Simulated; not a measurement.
The calculation used DFT PBE, scalar-relativistic, plane waves, PAW. Cutoff 420 eV, Γ-centred meshes of about 0.25 Å⁻¹ or finer for metals and 0.3 Å⁻¹ for insulators (2π included), Gaussian smearing. No spin polarisation. Cell and atoms relax within the symmetry of the start, first on a coarse mesh.

One candidate of a structure search for GePt was a cell proposed by chemical analogy (P2_13), with a guessed size:

```
Ge Pt
1.0
     5.13200    0.00000    0.00000
     0.00000    5.13200    0.00000
     0.00000    0.00000    5.13200
Ge Pt
4 4
Direct
  0.84300 0.84300 0.84300
  0.65700 0.15700 0.34300
  0.15700 0.34300 0.65700
  0.34300 0.65700 0.15700
  0.13600 0.13600 0.13600
  0.36400 0.86400 0.63600
  0.86400 0.63600 0.36400
  0.63600 0.36400 0.86400
```

**Question.** Where does the relaxation end?

**Answer.** It goes from P2_13 at 16.9 Å³/atom to P2_13 at 16.8 Å³/atom. Conventional cell: a = 5.123 Å. Around Ge lie 6 Pt at 2.59–2.68 Å, 6 Ge at 3.25 Å and 1 Pt at 3.36 Å; Pt has 6 Ge at 2.59–2.68 Å, 6 Pt at 3.29 Å and 1 Ge at 3.36 Å.

```cif
data_structure
_symmetry_space_group_name_H-M 'P 1'
_symmetry_Int_Tables_number 1
_cell_length_a 5.1229
_cell_length_b 5.1229
_cell_length_c 5.1229
_cell_angle_alpha 90.000
_cell_angle_beta 90.000
_cell_angle_gamma 90.000
_cell_volume 134.45
loop_
_atom_site_label
_atom_site_type_symbol
_atom_site_fract_x
_atom_site_fract_y
_atom_site_fract_z
_atom_site_occupancy
Ge1 Ge 0.81516 0.81516 0.81516 1
Ge2 Ge 0.68484 0.18484 0.31516 1
Ge3 Ge 0.18484 0.31516 0.68484 1
Ge4 Ge 0.31516 0.68484 0.18484 1
Pt1 Pt 0.19384 0.19384 0.19384 1
Pt2 Pt 0.30616 0.80616 0.69384 1
Pt3 Pt 0.80616 0.69384 0.30616 1
Pt4 Pt 0.69384 0.30616 0.80616 1
```

**Question.** Compare it with the best structure found for GePt at this level.

**Answer.** It lies 167 meV/atom above the lowest cell, into which a cell as deposited in COD also relaxes. That cell is of the MnP type. Space group Pnma (No. 62), orthorhombic, a = 5.818 Å, b = 3.752 Å, c = 6.185 Å. Around Ge lie 6 Pt at 2.51–2.70 Å and 2 Ge at 3.07 Å; Pt is surrounded by 6 Ge at 2.51–2.70 Å and 4 Pt at 2.99–3.03 Å. Counting Ge atoms around Pt (those within 1.25 times the shortest such distance or 1.15 times the sum of covalent radii), the guess's end and the lowest cell both have Pt 6. The lowest cell has 16.9 Å³/atom and no gap on its mesh; the guess's end has none either.

These runs have no spin–orbit coupling, which can matter for Pt. The guess's end is held by its symmetry and can be a saddle point. Forms with larger cells weren't tried and may lie lower. Some candidate types were left out of the draw beforehand, so a known form may be missing.

Timing: 4 of the runs behind this (PBE cell relaxation; inputs of 8 atoms) took 8.8 to 74 s of wall time each, on one thread of AMD EPYC 9R45 (Zen 5). Launch command: `dft run input.yaml --threads 1 --pin off --max-ram 2560MiB --backend cpu --events-out ev --progress --plain --runs-dir out`. The hosts were shared with other jobs. The program was a development build.
